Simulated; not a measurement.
# Spin–orbit splittings in AgI

```yaml
crystal:
  lattice:
    - [4.58000, 0.00000, 0.00000]
    - [0.00000, 4.58000, 0.00000]
    - [0.00000, 0.00000, 6.00000]
  atoms:
    - { symbol: Ag, position: [0.00000, 0.00000, 0.00000] }
    - { symbol: Ag, position: [0.50000, 0.50000, 0.00000] }
    - { symbol: I, position: [0.50000, 0.00000, 0.30000] }
    - { symbol: I, position: [0.00000, 0.50000, 0.70000] }
```

Atom numbers follow the list: Ag1, Ag2, I3, I4.

The cell is COD entry 1509387, as deposited and not checked against the literature; nothing was relaxed.

Levels of theory: DFT, PBE, all-electron LAPW, scalar-relativistic; DFT, PBE, all-electron LAPW, Dirac equation with spin-orbit coupling.

Sampling and basis: a Γ-centred 5×5×4 k mesh, Fermi–Dirac smearing of 0.01 eV, basis error target 1 meV/atom, no spin polarisation.

Levels between -8 and 5 eV, each run counted from its own valence-band top. Scalar levels are listed once for both spins; with the coupling every spinor state is counted. Levels near the edges of the range can cross them.

**Question.** At Γ (0.000, 0.000, 0.000) the scalar-relativistic levels are -4.70, -4.14, -4.09 (×2), -3.90, -3.44 (×2), -2.89, -2.66, -2.64, -2.25, -1.87 (×2), -0.74, 0.00 (×2), 1.31, 3.40, 4.12. What are they with spin–orbit coupling?

**Answer.** -5.02 (×2), -4.46 (×2), -4.43 (×2), -4.42 (×2), -4.24 (×2), -3.99 (×2), -3.54 (×2), -3.13 (×2), -2.89 (×2), -2.83 (×2), -2.50 (×2), -2.35 (×2), -1.94 (×2), -1.21 (×2), -0.34 (×2), 0.00 (×2), 1.04 (×2), 3.12 (×2), 3.85 (×2), 4.93 (×2).

**Question.** At Z (0.000, 0.000, 0.500) the scalar-relativistic levels are -4.57, -4.36, -4.25 (×2), -3.90, -3.31 (×2), -2.86, -2.66, -2.66, -2.25, -1.30 (×2), -1.11, -0.73 (×2), 3.28, 3.88, 4.05, 4.69. What are they with spin–orbit coupling?

**Answer.** -4.90 (×2), -4.67 (×2), -4.60 (×2), -4.55 (×2), -4.24 (×2), -3.85 (×2), -3.44 (×2), -3.11 (×2), -2.88 (×2), -2.85 (×2), -2.52 (×2), -1.82 (×2), -1.55 (×2), -1.34 (×2), -1.00 (×2), -0.80 (×2), 3.00 (×2), 3.61 (×2), 3.77 (×2), 4.40 (×2).

**Question.** At A (0.500, 0.500, 0.500) the scalar-relativistic levels are -4.27 (×2), -3.74 (×2), -3.59 (×2), -3.34 (×2), -2.85 (×2), -2.50 (×2), -2.29 (×2), -1.62 (×2), 4.55 (×2). What are they with spin–orbit coupling?

**Answer.** -4.60 (×4), -4.19 (×4), -3.89 (×4), -3.59 (×4), -3.06 (×4), -2.83 (×4), -2.47 (×4), -1.85 (×4), 4.21 (×4), 4.89 (×4).

**Question.** Without the coupling the gap is 1.31 eV, direct at Γ. And with it?

**Answer.** 1.04 eV, direct at Γ.

Run times: of two timed runs behind this (inputs of 4 atoms), the shorter took 39 s of wall time and the longer 5.8 min, on one thread of Intel Xeon 6975P-C (Granite Rapids) or Intel Xeon at 2.7 GHz. Launch command: `dft run input.yaml --threads 1 --pin off --max-ram 4096MiB --backend cpu --events-out ev --progress --plain --runs-dir out`. The hosts were shared with other jobs. The program was a development build.
